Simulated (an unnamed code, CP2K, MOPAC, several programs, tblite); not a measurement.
Energy against volume for a 5-atom cell of CsHgCl3 started from a crystallographic database, at fixed shape and fractional coordinates, computed by several methods (PBE and r2SCAN, where shown, with plane waves in the unnamed code); the cell shown is that of r2SCAN. Space group Pm-3m (No. 221), cubic; a = 5.322 Å in the conventional setting, 30.16 Å³ an atom. Cs is surrounded by 12 Cl at 3.76 Å; Hg is surrounded by 6 Cl at 2.66 Å; Cl is surrounded by 2 Hg at 2.66 Å and 4 Cs at 3.76 Å. (Simulation; spin polarisation is off.) Energies count from each curve's lowest point; fits are third-order Birch-Murnaghan.

```cif
data_structure
_symmetry_space_group_name_H-M 'P 1'
_symmetry_Int_Tables_number 1
_cell_length_a 5.3225
_cell_length_b 5.3225
_cell_length_c 5.3225
_cell_angle_alpha 90.000
_cell_angle_beta 90.000
_cell_angle_gamma 90.000
_cell_volume 150.78
loop_
_atom_site_label
_atom_site_type_symbol
_atom_site_fract_x
_atom_site_fract_y
_atom_site_fract_z
_atom_site_occupancy
Cs1 Cs 0.00000 0.00000 0.00000 1
Hg1 Hg 0.50000 0.50000 0.50000 1
Cl1 Cl 0.00000 0.50000 0.50000 1
Cl2 Cl 0.50000 0.00000 0.50000 1
Cl3 Cl 0.50000 0.50000 0.00000 1
```

light PBE (260 eV, its own mesh), on the shape of the cell shown:
```csv
V (Å³/atom),E (meV/atom)
27.743,52.10
28.950,24.67
30.156,19.31
31.362,7.32
32.568,0.00
33.775,12.35
```
The points scatter about a smooth fit, as a low cutoff and a light mesh can make them, so no fit is quoted.

PBE/SZV (CP2K), on the shape of the cell shown:
```
V (Å³/atom)  E (meV/atom)
     26.537        241.19
     28.347        120.37
     30.156         48.67
     31.965         11.86
     33.775          0.00
```
The lowest point is an end point, so the minimum isn't bracketed.

PBE, on the shape of its own relaxed cell:

| V (Å³/atom) | E (meV/atom) |
| --- | --- |
| 29.523 | 11.35 |
| 30.465 | 2.70 |
| 31.408 | 0.00 |
| 32.350 | 2.23 |
| 33.292 | 8.58 |

V₀ = 31.42 Å³ an atom and B₀ = 28 GPa.

GFN2-xTB (tblite), on the shape of the cell shown, as a cluster of 40 atoms at the zone centre:
```csv
V (Å³/atom),E (meV/atom)
26.537,0.00
28.347,35.87
30.156,74.37
31.965,111.91
33.775,145.18
```
The lowest point is an end point, so the minimum isn't bracketed.

PM7 (MOPAC), on the shape of the cell shown, as a cluster of 40 atoms at the zone centre:
```csv
V (Å³/atom),E (meV/atom)
26.537,6.54
28.347,0.00
30.156,20.82
31.965,55.91
33.775,107.21
```
The points scatter about a smooth fit, so no fit is quoted.

Wall-clock times: PBE single point in the unnamed code (11 runs, 5 atoms), 0.7 to 1.9 s each on 2 threads. They ran on Arm Neoverse V1. The times give a sense of scale. The hosts were shared, so the times are rough. The unnamed code was a development build.
